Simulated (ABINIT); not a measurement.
A calculation with ABINIT 10.8.3 (patched build) of Cr (ASE script, structure typed inline):

Contents of run.py:

```python
import json, os
import numpy as np
from ase.units import GPa
from ase.calculators.abinit import Abinit, AbinitProfile
from ase import Atoms

atoms = Atoms(['Cr', 'Cr'],
              cell=[[2.714, 0.0, 0.0], [-1.357, 2.3503929459, 0.0], [0.0, 0.0, 4.41]],
              scaled_positions=[[0.6666666667, 0.3333333333, 0.75], [0.3333333333, 0.6666666667, 0.25]],
              pbc=True)
atoms.set_initial_magnetic_moments([3.0, 3.0])

profile = AbinitProfile(command='abinit', pp_paths=[os.path.abspath('pseudos')])
params = dict(
    pps='pawxml', xc='PBE',
    ecut=625.8619,
    pawecutdg=1224.5124,
    kptopt=1,
    ngkpt=[11, 11, 6],
    nshiftk=1,
    shiftk=[0.0, 0.0, 0.0],
    ixc=11,
    nband=20,
    occopt=3,
    tsmear=0.05,
    nstep=100,
    tolvrs=1e-09,
    prtwf=0,
    prtden=0,
)

atoms.calc = Abinit(profile=profile, directory='run', **params)
energy = atoms.get_potential_energy()
forces = atoms.get_forces()
stress = atoms.get_stress()
print(f'energy {energy:.6f} eV')
print('forces (eV/A)')
print(np.round(forces, 5))
print('stress (GPa, Voigt, tension positive)', np.round(stress / GPa, 4))
json.dump(dict(energy=energy, forces=forces.tolist(), stress=stress.tolist(), cell=atoms.cell.tolist(), frac=atoms.get_scaled_positions(wrap=False).tolist()), open('results.json', 'w'))
```

Potentials or basis: JTH PAW PBE v2.0.

Launch:

```sh
$ python run.py
```

This isn't the form of Cr at room conditions, which is bcc.

Q: Write the same calculation in another form: native input, structure typed inline.

A: As run:

Contents of run.abi:

```
# Pseudopotentials
pp_dirpath "./"
pseudos "Cr.GGA_PBE-JTH.xml"

# Structure
acell 3*1.0
rprim
     5.1287167022     0.0000000000     0.0000000000
    -2.5643583511     4.4415989530     0.0000000000
     0.0000000000     0.0000000000     8.3336922096
ntypat 1
znucl 24
natom 2
typat 1 1
xred
     0.6666666667     0.3333333333     0.7500000000
     0.3333333333     0.6666666667     0.2500000000

# Plane-wave basis
ecut 23.0
pawecutdg 45.0

# k points
kptopt 1
ngkpt 11 11 6
nshiftk 1
shiftk 0.0 0.0 0.0

# Exchange and correlation
ixc 11

# Bands and occupations
nband 20
occopt 3
tsmear 0.05 eV

# Spin
nsppol 2
spinat
     0.0000000000     0.0000000000     3.0000000000
     0.0000000000     0.0000000000     3.0000000000

# SCF cycle
nstep 100
tolvrs 1.0e-9

# Output
iomode 3
prtwf 0
prtden 0
prteig 0
prtebands 0
enunit 1
```

Potentials or basis: JTH PAW PBE v2.0.

Command:

```bash
$ abinit run.abi > log 2>&1
```

Both were run:

|  | ASE script, structure typed inline | native input, structure typed inline |
| --- | --- | --- |
| Pressure | -25.4 GPa | -25.4 GPa |
| Band gap on the k mesh | none (metal or under the smearing width) | none (metal or under the smearing width) |
| Net moment | 1.71 μB per cell | 1.71 μB per cell |
| Site moments | Cr +0.75 μB | Cr +0.75 μB |
| Valence electrons inside the program's atomic spheres | Cr 12.01 (radii [1.1156] Å) | Cr 12.01 (radii [1.1156] Å) |

Keys that steer only the numerical path or the files written may differ.

Caveat: so large a pressure means that the cell lies far from this level's equilibrium, or that cutoff or potentials fall short.

Timing: of two timed runs behind this (PBE single point; inputs of 2 atoms), the shorter needed 4.7 min of wall time and the longer 4.8 min, on one thread of Intel Xeon at 2.5 GHz (Skylake/Cascade Lake). The hosts were shared with other jobs, which can slow a run.
